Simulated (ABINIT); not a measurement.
Te2Au:

```
Au Te
1.0
     3.59735   -2.20730    0.00000
     3.59735    2.20730    0.00000
    -0.00336    0.00000    5.07030
Au Te
1 2
Direct
  0.00000 0.00000 0.00000
  0.31065 0.31065 0.71167
  0.68935 0.68935 0.28833
```

Program: ABINIT 10.8.3 (patched build). Alike in all runs: task single point; no spin polarisation; cell as given; smearing fermi-dirac 0.05 eV; the mesh is coarse, so values aren't converged.

Question: Order these runs on this cell by their pressure, lowest first.
A. level PBEsol; potentials or basis JTH PAW PBE v2.0; k mesh 3 × 3 × 2; cutoff (eV) 544; fine-grid cutoff 1088.46 eV
B. level LDA; potentials or basis JTH PAW LDA v2.0; k mesh 4 × 4 × 3; cutoff (eV) 680; fine-grid cutoff 1278.94 eV
C. level r2SCAN; potentials or basis JTH PAW PBE v2.0; k mesh 3 × 3 × 2; cutoff (eV) 653; fine-grid cutoff 1251.72 eV

Answer: B (-3.9 GPa), A (-1.8 GPa), C (0.7 GPa).

Caveats: all runs use coarse meshes; the PAW data sets were made with another functional, which shifts forces and pressure a little (some runs).

Runs at the PBE level aren't shown here.

Wall times with 3 atoms in the input: PBEsol single point, 53 s; LDA single point, 62 s; r2SCAN single point, 93 s. They ran on one thread of Arm Neoverse V1. Launch command: `abinit run.abi > log 2>&1`. This isn't a like-for-like benchmark. The hosts were shared with other jobs, which can slow a run.
